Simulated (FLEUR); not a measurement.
# HfS2 (P-3m1) in FLEUR: notebook

One crystal, HfS2, is run at these levels: LDA (Moruzzi-Janak-Williams); tasks: band structure, equation of state.

Program: FLEUR MaX-R8.1 (later development tree). These are calculated values, not measurements. Logs are shortened: lines on timing, memory, paths and dates and some standing lists are left out, and cuts for length are marked.

**The experiment to reproduce.**

“Stress-Tuned Optical Transitions in Layered 1T-MX2 (M=Hf, Zr, Sn; X=S, Se) Crystals”, 2022, pmc:9565717 quotes, for a bulk crystal of HfS2: band gap 1.96 eV (indirect).

How close the calculation comes is told below.

### 1 The structure

Symmetry: P-3m1, No. 164, trigonal system. Conventional cell: a = 3.640 Å, b = 3.640 Å, c = 6.056 Å, α = 90.00°, β = 90.00°, γ = 120.00°. Around Hf (site symmetry -3m) lie 6 S at 2.54 Å. S (site symmetry 3m) is surrounded by 3 Hf at 2.54 Å.

The cell is a database's computed one.

### 2 Band structure, LDA (Moruzzi-Janak-Williams)

File inp.xml:

```xml
<?xml version="1.0" encoding="UTF-8" standalone="no"?>
<fleurInput fleurInputVersion="0.39">
   <comment>
      HfS2                                                                                                
   </comment>
   <calculationSetup>
      <cutoffs Kmax="4.49" Gmax="13.9" GmaxXC="13.9" numbands="0"/>
      <scfLoop itmax="60" minDistance="0.00001" maxIterBroyd="15" imix="Anderson" alpha="0.05" precondParam="0.0" spinf="2.0" sdNocoIR="T"/>
      <coreElectrons ctail="T" frcor="F" kcrel="0" coretail_lmax="0"/>
      <xcFunctional name="mjw" relativisticCorrections="F"/>
      <magnetism jspins="1"/>
      <soc l_soc="F" theta="0.0" phi="0.0" spav="F"/>
      <expertModes spex="0" secvar="F"/>
      <geometryOptimization l_f="F" forcealpha="1.0" forcemix="BFGS" epsdisp="0.00001" epsforce="0.00001"/>
      <ldaU l_linMix="F" mixParam="0.05" spinf="1.0"/>
   </calculationSetup>
   <cell>
      <bzIntegration valenceElectrons="38.0" mode="hist" fermiSmearingEnergy="0.00183747">
         <kPointListSelection listName="default-1"/>
         <!-- k-points included here -->
         <xi:include xmlns:xi="http://www.w3.org/2001/XInclude" href="kpts.xml"> </xi:include>
      </bzIntegration>
      <!-- symmetry operations included here -->
      <xi:include xmlns:xi="http://www.w3.org/2001/XInclude" href="sym.xml"> </xi:include>
      <bulkLattice scale="1.0">
[... 31 lines left out ...]
         </electronConfig>
         <energyParameters s="3" p="3" d="3" f="4"/>
         <lo type="SCLO" l="0" n="3" eDeriv="2"/>
         <lo type="SCLO" l="1" n="3" eDeriv="2"/>
         <lo type="SCLO" l="2" n="3" eDeriv="2"/>
         <lo type="SCLO" l="3" n="4" eDeriv="2"/>
      </species>
   </atomSpecies>
   <atomGroups>
      <atomGroup species="Hafnium (Hf)">
         <relPos label="                   1">.0000000000 .0000000000 .0000000000</relPos>
         <force calculate="T" relaxXYZ="TTT"/>
      </atomGroup>
      <atomGroup species="Sulfur (S)">
         <relPos label="                   2">1.000/3.000 -1.000/3.000 .2360479500</relPos>
         <relPos label="                   3">-1.000/3.000 1.000/3.000 -.2360479500</relPos>
         <force calculate="T" relaxXYZ="TTT"/>
      </atomGroup>
   </atomGroups>
   <output dos="F" band="F" slice="F">
      <checks vchk="F" cdinf="F"/>
      <bandDOS minEnergy="-.5*Htr" maxEnergy="0.5*Htr" sigma="0.015" storeEVData="T"/>
      <vacuumDOS vacdos="F" integ="F" star="F" nstars="0" locx1="0.0" locy1="0.0" locx2="0.0" locy2="0.0" nstm="0" tworkf="0.0"/>
      <unfoldingBand unfoldBand="F" supercellX="1" supercellY="1" supercellZ="1"/>
      <plotting iplot="0" polar="F">
         <plot TwoD="T" vec1="  1.0  0.0  0.0" vec2="  0.0  1.0  0.0" vec3="  0.0  0.0  1.0" zero="  0.0  0.0  0.0" file="plot"/>
      </plotting>
      <chargeDensitySlicing numkpt="0" minEigenval="0.0" maxEigenval="0.0" nnne="0" pallst="F"/>
      <specialOutput eonly="F"/>
      <moessbauerParams electricFieldGradient="T" isomerShift="T" coreHyperfine="T" valenceHyperfine="T"/>
      <magneticCircularDichroism mcd="F" energyLo="-10.0" energyUp="0.0"/>
   </output>
  <!-- We include the file relax.xml here to enable relaxations (see documentation) -->
  <xi:include xmlns:xi="http://www.w3.org/2001/XInclude" href="relax.xml"> <xi:fallback/> </xi:include>
</fleurInput>
```

File crystal.txt:

```
HfS2
&input cartesian=F /
3.6396641800  0.0000000000  0.0000000000
-1.8198320900  3.1520416411  0.0000000000
0.0000000000  0.0000000000  6.0555624700
1.8897261246
1.0 1.0 1.0

3
72 0.0000000000  0.0000000000  0.0000000000
16 0.3333333333  0.6666666667  0.2360479500
16 0.6666666667  0.3333333333  0.7639520500

&kpt div1=8 div2=8 div3=5 gamma=T /
```

File inp.xml (bands):

```
<?xml version="1.0" encoding="UTF-8" standalone="no"?>
<fleurInput fleurInputVersion="0.39">
   <comment>
      HfS2                                                                                                
   </comment>
   <calculationSetup>
      <cutoffs Kmax="4.49" Gmax="13.9" GmaxXC="13.9" numbands="0"/>
      <scfLoop itmax="60" minDistance="0.00001" maxIterBroyd="15" imix="Anderson" alpha="0.05" precondParam="0.0" spinf="2.0" sdNocoIR="T"/>
      <coreElectrons ctail="T" frcor="F" kcrel="0" coretail_lmax="0"/>
      <xcFunctional name="mjw" relativisticCorrections="F"/>
      <magnetism jspins="1"/>
      <soc l_soc="F" theta="0.0" phi="0.0" spav="F"/>
      <expertModes spex="0" secvar="F"/>
      <geometryOptimization l_f="F" forcealpha="1.0" forcemix="BFGS" epsdisp="0.00001" epsforce="0.00001"/>
      <ldaU l_linMix="F" mixParam="0.05" spinf="1.0"/>
   </calculationSetup>
   <cell>
      <bzIntegration valenceElectrons="38.0" mode="hist" fermiSmearingEnergy="0.00183747">
         <kPointListSelection listName="path-1"/>
         <!-- k-points included here -->
         <xi:include xmlns:xi="http://www.w3.org/2001/XInclude" href="kpts.xml"> </xi:include>
      </bzIntegration>
      <!-- symmetry operations included here -->
      <xi:include xmlns:xi="http://www.w3.org/2001/XInclude" href="sym.xml"> </xi:include>
      <bulkLattice scale="1.0">
         <bravaisMatrix>
[... 30 lines left out ...]
         </electronConfig>
         <energyParameters s="3" p="3" d="3" f="4"/>
         <lo type="SCLO" l="0" n="3" eDeriv="2"/>
         <lo type="SCLO" l="1" n="3" eDeriv="2"/>
         <lo type="SCLO" l="2" n="3" eDeriv="2"/>
         <lo type="SCLO" l="3" n="4" eDeriv="2"/>
      </species>
   </atomSpecies>
   <atomGroups>
      <atomGroup species="Hafnium (Hf)">
         <relPos label="                   1">.0000000000 .0000000000 .0000000000</relPos>
         <force calculate="T" relaxXYZ="TTT"/>
      </atomGroup>
      <atomGroup species="Sulfur (S)">
         <relPos label="                   2">1.000/3.000 -1.000/3.000 .2360479500</relPos>
         <relPos label="                   3">-1.000/3.000 1.000/3.000 -.2360479500</relPos>
         <force calculate="T" relaxXYZ="TTT"/>
      </atomGroup>
   </atomGroups>
   <output dos="F" band="T" slice="F">
      <checks vchk="F" cdinf="F"/>
      <bandDOS minEnergy="-.5*Htr" maxEnergy="0.5*Htr" sigma="0.015" storeEVData="T"/>
      <vacuumDOS vacdos="F" integ="F" star="F" nstars="0" locx1="0.0" locy1="0.0" locx2="0.0" locy2="0.0" nstm="0" tworkf="0.0"/>
      <unfoldingBand unfoldBand="F" supercellX="1" supercellY="1" supercellZ="1"/>
      <plotting iplot="0" polar="F">
         <plot TwoD="T" vec1="  1.0  0.0  0.0" vec2="  0.0  1.0  0.0" vec3="  0.0  0.0  1.0" zero="  0.0  0.0  0.0" file="plot"/>
      </plotting>
      <chargeDensitySlicing numkpt="0" minEigenval="0.0" maxEigenval="0.0" nnne="0" pallst="F"/>
      <specialOutput eonly="F"/>
      <moessbauerParams electricFieldGradient="T" isomerShift="T" coreHyperfine="T" valenceHyperfine="T"/>
      <magneticCircularDichroism mcd="F" energyLo="-10.0" energyUp="0.0"/>
   </output>
  <!-- We include the file relax.xml here to enable relaxations (see documentation) -->
  <xi:include xmlns:xi="http://www.w3.org/2001/XInclude" href="relax.xml"> <xi:fallback/> </xi:include>
</fleurInput>
```

Potentials or basis: all-electron, FLAPW.

Run with:

```bash
$ inpgen -f crystal.txt -profile fastHighL
$ # inp.xml edited to the form shown
$ fleur_MPI
$ fleur_MPI   # second run, on inp.xml (bands)
```

What it wrote:

```text
Welcome to FLEUR        (www.flapw.de)
      MaX-Release 8.1          (www.max-centre.eu)

 ========== k-point set info ==========
 Selected k-point list: default-1
 k-point list type: mesh
 8 x 8 x 5
 Number of k points: 40

 ------------Calculation Setup---------------------------
 Number of MPI-tasks      :            1
 Number of PE/node        :            1
 Number of OMP-threads    :            1
 Most efficient MPI parallelization for:
           1           2           4           5           8          10          20          40
 Additional eigenvalue parallelization possible
 Number of basis functions:          822
 Approximate size of matrices (H+S) per k-point:         0.010 GB
 --------------------------------------------------------
 Iteration:     1   Distance:      10.45988251 me/bohr^3
 Iteration:     2   Distance:       9.34001334 me/bohr^3
 Iteration:     3   Distance:       4.97162533 me/bohr^3
 Iteration:     4   Distance:       3.04680090 me/bohr^3
 Iteration:     5   Distance:       1.98683718 me/bohr^3
 Iteration:     6   Distance:       0.52180169 me/bohr^3
 Iteration:     7   Distance:       0.48510444 me/bohr^3
 Iteration:     8   Distance:       0.22212187 me/bohr^3
 Iteration:     9   Distance:       0.03697720 me/bohr^3
 Iteration:    10   Distance:       0.02461840 me/bohr^3
 Iteration:    11   Distance:       0.00376018 me/bohr^3
 Iteration:    12   Distance:       0.00319362 me/bohr^3
 Iteration:    13   Distance:       0.00026157 me/bohr^3
 Iteration:    14   Distance:       0.00015620 me/bohr^3
 Iteration:    15   Distance:       0.00003034 me/bohr^3
 Iteration:    16   Distance:       0.00002834 me/bohr^3
 Iteration:    17   Distance:       0.00000864 me/bohr^3

 ********************************************************************
 Run finished successfully
 Stop message:
   all done
 ********************************************************************
```

Run time: 2.3 min. Hardware: 1 thread of Arm Neoverse V2, shared host; peak memory 0.09 GiB.

Results:

```
Free energy                                           : -432243.3168 eV
Band gap on the k mesh                                : 1.04 eV, indirect (least direct gap 1.75 eV)
Band gap along the path                               : 1.01 eV, indirect (least direct gap 1.82 eV)
Valence electrons inside the program's atomic spheres : Hf 23.89; S 3.41 (radii Hf 2.59, S 1.85 bohr)
```

Levels at the corners of the path, in eV from the valence-band top:
```tsv
point	band 16	band 17	band 18	band 19	band 20	band 21	band 22	band 23
Γ	-2.80	-0.06	-0.03	-0.03	1.85	1.85	2.51	5.17
M	-2.48	-2.46	-1.79	-1.24	1.17	3.88	3.88	6.14
K	-3.52	-2.06	-2.06	-1.65	2.43	3.59	3.59	5.57
Γ	-2.80	-0.06	-0.03	-0.03	1.85	1.85	2.51	5.17
A	-2.77	-1.68	-0.12	-0.12	1.82	1.82	2.77	5.81
L	-2.59	-2.33	-1.06	-0.90	1.01	3.87	3.92	5.62
H	-3.66	-2.07	-1.78	-1.78	2.60	3.28	3.28	6.11
A	-2.77	-1.68	-0.12	-0.12	1.82	1.82	2.77	5.81
L	-2.59	-2.33	-1.06	-0.90	1.01	3.87	3.92	5.62
M	-2.48	-2.46	-1.79	-1.24	1.17	3.88	3.88	6.14
K	-3.52	-2.06	-2.06	-1.65	2.43	3.59	3.59	5.57
H	-3.66	-2.07	-1.78	-1.78	2.60	3.28	3.28	6.11
```

Core levels (eV from the Fermi level):
| atom | levels |
| --- | --- |
| 1 Hf | 1s1/2 -65140.3, 2s1/2 -11130.2, 2p1/2 -10632.9, 2p3/2 -9442.3, 3s1/2 -2531.5, 3p1/2 -2310.7, 3p3/2 -2055.6, 4s1/2 -505.3, 3d3/2 -1680.7, 3d5/2 -1625.1, 4p1/2 -414.9, 4p3/2 -356.3, 4d3/2 -207.4, 4d5/2 -196.7 |
| 2 S | 1s1/2 -2389.2, 2s1/2 -203.3, 2p1/2 -149.9, 2p3/2 -148.6 |
| 3 S | 1s1/2 -2389.2, 2s1/2 -203.3, 2p1/2 -149.9, 2p3/2 -148.6 |

Caveat: spin-orbit coupling is left out, which moves the levels of the heavy elements.

### 3 Equation of state, LDA (Moruzzi-Janak-Williams), 21.77 Å³/atom (volume scaled by 0.94)

Changes to inp.xml since step 2:

```diff
@@ -6,3 +6,3 @@
    <calculationSetup>
-      <cutoffs Kmax="4.49" Gmax="13.9" GmaxXC="13.9" numbands="0"/>
+      <cutoffs Kmax="4.61" Gmax="14.3" GmaxXC="14.3" numbands="0"/>
       <scfLoop itmax="60" minDistance="0.00001" maxIterBroyd="15" imix="Anderson" alpha="0.05" precondParam="0.0" spinf="2.0" sdNocoIR="T"/>
@@ -24,3 +24,3 @@
       <xi:include xmlns:xi="http://www.w3.org/2001/XInclude" href="sym.xml"> </xi:include>
-      <bulkLattice scale="1.0">
+      <bulkLattice scale="0.9795861087">
          <bravaisMatrix>
@@ -34,3 +34,3 @@
       <species name="Hafnium (Hf)" element="Hf" atomicNumber="72">
-         <mtSphere radius="2.59" gridPoints="857" logIncrement="0.016"/>
+         <mtSphere radius="2.52" gridPoints="857" logIncrement="0.016"/>
          <atomicCutoffs lmax="10" lnonsphr="8"/>
@@ -49,3 +49,3 @@
       <species name="Sulfur (S)" element="S" atomicNumber="16">
-         <mtSphere radius="1.85" gridPoints="613" logIncrement="0.019"/>
+         <mtSphere radius="1.8" gridPoints="613" logIncrement="0.019"/>
          <atomicCutoffs lmax="8" lnonsphr="6"/>
```

Potentials or basis: all-electron, FLAPW.

Run with:

```bash
$ inpgen -f crystal.txt -profile fastHighL
$ # inp.xml edited to the form shown
$ fleur_MPI
```

It took 2.3 min on 1 thread of Arm Neoverse V2, shared host; peak memory 0.09 GiB.

It converged, with:

```yaml
Free_energy: -432243.3365 eV
Band_gap_on_the_k_mesh: 0.96 eV, indirect (least direct gap 1.72 eV)
Valence_electrons_inside_the_program's_atomic_spheres: Hf 23.82; S 3.25 (radii Hf 2.52, S 1.8 bohr)
```

Caveat: the plane-wave cutoff is short for the semicore states, which can make moduli rough; spin-orbit coupling is left out, which moves the levels of the heavy elements; an odd mesh through Γ misses points on the zone boundary, where band edges often lie.

### 4 Equation of state, LDA (Moruzzi-Janak-Williams), 22.23 Å³/atom (volume scaled by 0.96)

Changes to inp.xml since step 3:

```diff
@@ -24,3 +24,3 @@
       <xi:include xmlns:xi="http://www.w3.org/2001/XInclude" href="sym.xml"> </xi:include>
-      <bulkLattice scale="0.9795861087">
+      <bulkLattice scale="0.9864848297">
          <bravaisMatrix>
```

Run with:

```bash
$ inpgen -f crystal.txt -profile fastHighL
$ # inp.xml edited to the form shown
$ fleur_MPI
```

It took 2.4 min on 1 thread of Arm Neoverse V2, shared host; peak memory 0.09 GiB.

Results (log left out):

| Property | Result |
| --- | --- |
| Free energy | -432243.3479 eV |
| Band gap on the k mesh | 0.99 eV, indirect (least direct gap 1.73 eV) |
| Valence electrons inside the program's atomic spheres | Hf 23.77; S 3.24 (radii Hf 2.52, S 1.8 bohr) |

Caveat: the plane-wave cutoff is short for the semicore states, which can make moduli rough; spin-orbit coupling is left out, which moves the levels of the heavy elements; an odd mesh through Γ misses points on the zone boundary, where band edges often lie.

### 5 Equation of state, LDA (Moruzzi-Janak-Williams), 23.16 Å³/atom

Changes to inp.xml since step 4:

```diff
@@ -24,3 +24,3 @@
       <xi:include xmlns:xi="http://www.w3.org/2001/XInclude" href="sym.xml"> </xi:include>
-      <bulkLattice scale="0.9864848297">
+      <bulkLattice scale="1.0000000000">
          <bravaisMatrix>
```

Run with:

```bash
$ inpgen -f crystal.txt -profile fastHighL
$ # inp.xml edited to the form shown
$ fleur_MPI
```

Wall time 2.5 min (1 thread of Arm Neoverse V2, shared host); peak memory 0.09 GiB.

It converged, with:

- Free energy: -432243.3165 eV
- Band gap on the k mesh: 1.04 eV, indirect (least direct gap 1.75 eV)
- Valence electrons inside the program's atomic spheres: Hf 23.69; S 3.22 (radii Hf 2.52, S 1.8 bohr)

Caveat: the plane-wave cutoff is short for the semicore states, which can make moduli rough; spin-orbit coupling is left out, which moves the levels of the heavy elements; an odd mesh through Γ misses points on the zone boundary, where band edges often lie.

### 6 Equation of state, LDA (Moruzzi-Janak-Williams), 24.08 Å³/atom (volume scaled by 1.04)

Changes to inp.xml since step 5:

```diff
@@ -24,3 +24,3 @@
       <xi:include xmlns:xi="http://www.w3.org/2001/XInclude" href="sym.xml"> </xi:include>
-      <bulkLattice scale="1.0000000000">
+      <bulkLattice scale="1.0131594038">
          <bravaisMatrix>
```

Potentials or basis: all-electron, FLAPW.

Run with:

```bash
$ inpgen -f crystal.txt -profile fastHighL
$ # inp.xml edited to the form shown
$ fleur_MPI
```

Wall time 2.7 min (1 thread of Arm Neoverse V2, shared host); peak memory 0.09 GiB.

It converged, with:

- Free energy: -432243.2243 eV
- Band gap on the k mesh: 1.08 eV, indirect (least direct gap 1.77 eV)
- Valence electrons inside the program's atomic spheres: Hf 23.62; S 3.21 (radii Hf 2.52, S 1.8 bohr)

Caveat: the plane-wave cutoff is short for the semicore states, which can make moduli rough; spin-orbit coupling is left out, which moves the levels of the heavy elements; an odd mesh through Γ misses points on the zone boundary, where band edges often lie.

### 7 Equation of state, LDA (Moruzzi-Janak-Williams), 24.55 Å³/atom (volume scaled by 1.06)

Changes to inp.xml since step 6:

```diff
@@ -24,3 +24,3 @@
       <xi:include xmlns:xi="http://www.w3.org/2001/XInclude" href="sym.xml"> </xi:include>
-      <bulkLattice scale="1.0131594038">
+      <bulkLattice scale="1.0196128224">
          <bravaisMatrix>
```

Run with:

```bash
$ inpgen -f crystal.txt -profile fastHighL
$ # inp.xml edited to the form shown
$ fleur_MPI
```

Run time: 2.8 min. Hardware: 1 thread of Arm Neoverse V2, shared host; peak memory 0.09 GiB.

The run converged. Its results:

```yaml
Free_energy: -432243.1591 eV
Band_gap_on_the_k_mesh: 1.09 eV, indirect (least direct gap 1.77 eV)
Valence_electrons_inside_the_program's_atomic_spheres: Hf 23.58; S 3.20 (radii Hf 2.52, S 1.8 bohr)
```

Caveat: the plane-wave cutoff is short for the semicore states, which can make moduli rough; spin-orbit coupling is left out, which moves the levels of the heavy elements; an odd mesh through Γ misses points on the zone boundary, where band edges often lie.

### 8 Equation of state, LDA (Moruzzi-Janak-Williams)

No new run: the results of the series are fitted here.

Results:

```yaml
Equilibrium_volume: 22.27 Å³/atom
Bulk_modulus_at_fixed_shape_and_positions: 102 GPa
```

Energy against volume, from the lowest point:
```tsv
volume (Å³/atom)	energy (meV/atom)
21.768	3.79
22.231	0.00
23.157	10.48
24.084	41.20
24.547	62.92
```

Caveat: the plane-wave cutoff is short for the semicore states, which can make moduli rough; the cell was scaled at fixed shape and fractional positions, which overstates the stiffness of a crystal with free parameters, most of all of layers and chains.

### 9 How close it comes

Step 2. Against the measured gap of HfS2, 1.96 eV (indirect; quoted in “Stress-Tuned Optical Transitions in Layered 1T-MX2 (M=Hf, Zr, Sn; X=S, Se) Crystals”, 2022, pmc:9565717), the calculated 1.01 eV is off by -0.95 eV. Spin-orbit coupling on Hf is left out. The value is that of LDA (Moruzzi-Janak-Williams), without temperature or zero-point motion. The cell is a database's relaxed one, not the measured one, which moves gaps too.
